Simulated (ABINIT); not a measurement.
A calculation with ABINIT 10.8.3 (patched build) of PtRh (native input, structure from a POSCAR):

Contents of run.abi:

```
# Pseudopotentials
pp_dirpath "./"
pseudos "Pt.GGA_PBE-JTH.xml, Rh.GGA_PBE-JTH.xml"

# Structure
structure "poscar:POSCAR"
natom 2

# Plane-wave basis
ecut 435.382180 eV
pawecutdg 32.0
pawxcdev 0

# k points
kptopt 1
ngkpt 11 11 11
nshiftk 1
shiftk 0.0 0.0 0.0

# Exchange and correlation
ixc 11

# Bands and occupations
nband 18
occopt 3
tsmear 0.05 eV

# SCF cycle
nstep 100
tolvrs 1.0e-9

# Output
iomode 3
prtwf 0
prtden 0
prteig 0
prtebands 0
enunit 2
```

POSCAR

```
PtRh
1.0
    1.3702606570      0.7911203592      4.4762400203
   -1.3702606570      0.7911203592      4.4762400203
    0.0000000000     -1.5822407183      4.4762400203
Pt Rh
1 1
Direct
    0.0000000000      0.0000000000      0.0000000000  Pt
    0.5000000000      0.5000000000      0.5000000000  Rh
```

Potentials or basis: JTH PAW PBE v2.0.

Launch:

```console
$ abinit run.abi > log 2>&1
```

The cell comes from a database or a generator and needn't be the stable form of this composition.

Write the same calculation in another form: ASE script, structure from a POSCAR.

As run:

run.py

```python
import json, os
import numpy as np
from ase.units import GPa
from ase.calculators.abinit import Abinit, AbinitProfile
from ase.io import read

atoms = read('POSCAR')

profile = AbinitProfile(command='abinit', pp_paths=[os.path.abspath('pseudos')])
params = dict(
    pps='pawxml', xc='PBE',
    ecut=435.3822,
    pawecutdg=870.7644,
    pawxcdev=0,
    kptopt=1,
    ngkpt=[11, 11, 11],
    nshiftk=1,
    shiftk=[0.0, 0.0, 0.0],
    ixc=11,
    nband=18,
    occopt=3,
    tsmear=0.05,
    nstep=100,
    tolvrs=1e-09,
    prtwf=0,
    prtden=0,
)

atoms.calc = Abinit(profile=profile, directory='run', **params)
energy = atoms.get_potential_energy()
forces = atoms.get_forces()
stress = atoms.get_stress()
print(f'energy {energy:.6f} eV')
print('forces (eV/A)')
print(np.round(forces, 5))
print('stress (GPa, Voigt, tension positive)', np.round(stress / GPa, 4))
json.dump(dict(energy=energy, forces=forces.tolist(), stress=stress.tolist(), cell=atoms.cell.tolist(), frac=atoms.get_scaled_positions(wrap=False).tolist()), open('results.json', 'w'))
```

Contents of POSCAR:

```
PtRh
1.0
    1.3702606570      0.7911203592      4.4762400203
   -1.3702606570      0.7911203592      4.4762400203
    0.0000000000     -1.5822407183      4.4762400203
Pt Rh
1 1
Direct
    0.0000000000      0.0000000000      0.0000000000
    0.5000000000      0.5000000000      0.5000000000
```

Potentials or basis: JTH PAW PBE v2.0.

Run with:

```console
$ python run.py
```

Both were run:

|  | native input, structure from a POSCAR | ASE script, structure from a POSCAR |
| --- | --- | --- |
| Pressure | 5.8 GPa | 5.8 GPa |
| Band gap on the k mesh | none (metal or under the smearing width) | none (metal or under the smearing width) |
| Valence electrons inside the program's atomic spheres | Pt 8.67; Rh 14.83 | Pt 8.67; Rh 14.83 |

Keys that steer only the numerical path or the files written may differ.

Two timed runs behind this (PBE single point; inputs of 2 atoms) took 4 min of wall time each, on one thread of Arm Neoverse V1. The hosts were shared with other jobs.
